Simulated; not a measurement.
## What DFT gives for ThRu2

```yaml
crystal:
  lattice:
    - [0.00000, 3.86250, 3.86250]
    - [3.86250, 0.00000, 3.86250]
    - [3.86250, 3.86250, 0.00000]
  atoms:
    - { symbol: Ru, position: [0.62500, 0.62500, 0.62500] }
    - { symbol: Ru, position: [0.12500, 0.62500, 0.62500] }
    - { symbol: Ru, position: [0.62500, 0.62500, 0.12500] }
    - { symbol: Ru, position: [0.62500, 0.12500, 0.62500] }
    - { symbol: Th, position: [0.00000, 0.00000, 0.00000] }
    - { symbol: Th, position: [0.25000, 0.25000, 0.25000] }
```

Level: PBE, with U_eff = 1.24 eV on Ru d (all-electron-ortho-atomic projectors), spin-orbit coupling; 420 eV; 5×5×5 Γ-centred mesh; fermi-dirac occupations (width 0.1 eV); the program, fixed geometry.

The state carries no moments; the state need not be the lowest.

Question: Are the atoms at rest?

Answer: The forces vanish by the symmetry of the sites.

Question: How is the charge shared?

Answer: Bader charges in e: Th +1.42, Ru -0.71. In the mean Th gives up most and Ru takes most.

Question: Metal or insulator?

Answer: It is a metal, with about 7 states/eV a cell as the mean within 0.25 eV of the Fermi level, mostly Ru d (74 %) and Th d (14 %).

Question: What does the stress say?

Answer: The pressure is -3.5 GPa (compression positive), so with the atoms held at these fractions the cell would first shrink.

Origin: a database entry at a rescaled volume. Caveats: the SCF threshold is loose for a stress.

Time and hardware: the run behind this (6 atoms in its input) took 5.7 min of wall time on 2 threads (processor not recorded). The program was a development build.
